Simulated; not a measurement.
Polymorphs of TaBe3

These are results of DFT PBE, scalar-relativistic, plane waves, PAW, not measurements. Settings: cutoff 420 eV, Γ-centred meshes no coarser than 0.19 Å⁻¹ for metals and 0.3 Å⁻¹ for insulators (2π included), Gaussian smearing.

Temperature and zero-point effects are left out. Larger cells and other orderings weren't all tried, so the list isn't exhaustive. For metals, differences of a few meV/atom aren't resolved. Spin–orbit coupling is left out. No run is spin-polarised.

```csv
#,started from,space group,atoms,V (Å³/atom),ΔE (meV/atom),gap on mesh (eV)
1,database cell,R-3m (No. 166),12,10.4,0,0.00
2,Cu3Au (L1_2) type,Pm-3m (No. 221),4,11.0,156,0.00
3,"AlF3 type, changed",R-3c (No. 167),8,11.1,507,0.00
4,A15 type,Pm-3n (No. 223),8,11.5,751,0.00
```

The lowest structure: Space group R-3m (No. 166), trigonal, a = 4.555 Å, c = 20.923 Å. Around Ta on Wyckoff site c (2 atoms of the primitive cell) lie 12 Be at 2.59–2.69 Å and 4 Ta at 2.85–2.93 Å; Ta on Wyckoff site a (1 atom of the primitive cell) is coordinated by 6 Be at 2.63 Å, 12 Be at 2.84 Å and 2 Ta at 2.93 Å; around Be on Wyckoff site h (6 atoms of the primitive cell) lie 7 Be at 2.14–2.32 Å (next Ta at 2.59 Å); Be on Wyckoff site c (2 atoms of the primitive cell) has 6 Be at 2.14–2.15 Å, 3 Ta at 2.63 Å and 3 Be at 2.63 Å; Be on Wyckoff site b (1 atom of the primitive cell) is coordinated by 6 Be at 2.24 Å and 6 Ta at 2.69 Å. Its energy against the elements is -0.23 eV/atom. Formation energies are uncorrected and refer to the lowest elemental structures computed at the same level.

Space group R-3m:H (No. 166). a = 4.555 Å, b = 4.555 Å, c = 20.923 Å, α = 90.00°, β = 90.00°, γ = 120.00°
```csv
atom,site,symmetry,x,y,z
Ta,6c,3m,0.0000,0.0000,0.8598
Ta,3a,-3m,0.0000,0.0000,0.0000
Be,18h,.m,0.0062,0.5031,0.9190
Be,6c,3m,0.6667,0.3333,0.9988
Be,3b,-3m,0.6667,0.3333,0.8333
```

The second: Space group Pm-3m (No. 221), cubic, a = 3.534 Å. Around Ta lie 12 Be at 2.50 Å; Be has 4 Ta at 2.50 Å and 8 Be at 2.50 Å.

Time and hardware: 8 of the runs behind this took 4 s to 6.6 min of wall time each (median 20 s), on 1 to 4 threads of Arm Neoverse V2 (where recorded). Some hosts were shared, so the times are rough. The program was a development build.
